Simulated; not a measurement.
Crystal: BeNi.

```
CELL_PARAMETERS angstrom
2.58700 0.00000 0.00000
0.00000 2.58700 0.00000
0.00000 0.00000 2.58700
ATOMIC_POSITIONS crystal
Ni 0.50000 0.50000 0.50000
Be 0.00000 0.00000 0.00000
```

The cell comes from a database or a generator and needn't be the stable form of this composition.

Base run:

```yaml
Program: an electronic-structure code
Functional: PBEsol
Potentials_or_basis: all-electron LAPW, scalar-relativistic
Cutoff: 283 eV
Density_cutoff: 1133 eV
Basis_error_allowed: 0.001 eV/atom
k_mesh: 10 × 10 × 10
Occupations: fermi-dirac, width 0.05 eV
Spin: collinear spin, ferromagnetic start
Starting_moments: "[1.0, 0.0] μB"
```

Its results: pressure -0.7 GPa; net moment 0.00 μB per cell.

The run is repeated on the same cell with these changes: functional from PBEsol to LDA. What comes out?

Pressure -7.4 GPa; net moment 0.00 μB per cell.

LDA binds more tightly than PBEsol, so the same cell stands under less pressure.

Not every run made on this cell is shown here.

Wall-clock times with 2 atoms in the input: PBEsol single point, 10 s on 2 threads of Arm Neoverse V1; LDA band structure, 11 s on 2 threads of AMD EPYC 7R43 (Zen 3). Each time covers all that its run computed. The hosts were shared, so the times are rough. The program was a development build.
